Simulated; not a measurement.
Crystal: NbTe2.

```
Te Nb
1.0
     3.72046    0.00000    0.00000
    -1.86023    3.22202    0.00000
     0.00000    0.00000    7.14827
Te Nb
2 1
Direct
  0.33333 0.66667 0.25437
  0.66667 0.33333 0.74563
  0.00000 0.00000 0.00000
```

Measurements of this composition are mostly on another form, of space group No. 12.

Base run:

| Quantity | Value |
| --- | --- |
| Program | unnamed code |
| Functional | PBEsol |
| Potentials or basis | all-electron LAPW, scalar-relativistic |
| Cutoff | 218 eV (chosen from the basis error) |
| Basis error allowed | 0.002 eV/atom |
| k mesh | 8 × 8 × 4 |
| Occupations | fermi-dirac, width 0.05 eV |
| Spin | no spin polarisation |

Its results: band gap on the k mesh none (metal or under the smearing width); pressure -3.5 GPa; largest force 0.131 eV/Å.

Question: The run is repeated on the same cell with these changes: hubbard terms from none to Nb d U = 2 eV. What comes out?

Answer: Band gap on the k mesh none (metal or under the smearing width); pressure -3.1 GPa; largest force 0.116 eV/Å.

Caveats: this functional lacks dispersion, which binds the layers, so the pressure and a relaxed spacing across them are unreliable; the density of states is complete only up to the lowest level of the last band computed; U is the effective U less J, on atomic orbitals that reach past the spheres (some runs); U without spin polarisation on a metal has little footing (some runs); the U is typed as a test and isn't derived for this compound (some runs).

Of two timed runs behind this (inputs of 3 atoms), the shorter took 10 s of wall time and the longer 14 s, on 2 threads of Arm Neoverse V2. Launch command: `dft run input.yaml --threads 2 --pin off --max-ram 8192MiB --backend cpu --events-out ev --progress --plain --runs-dir out`. The hosts were shared with other jobs. The program was a development build.
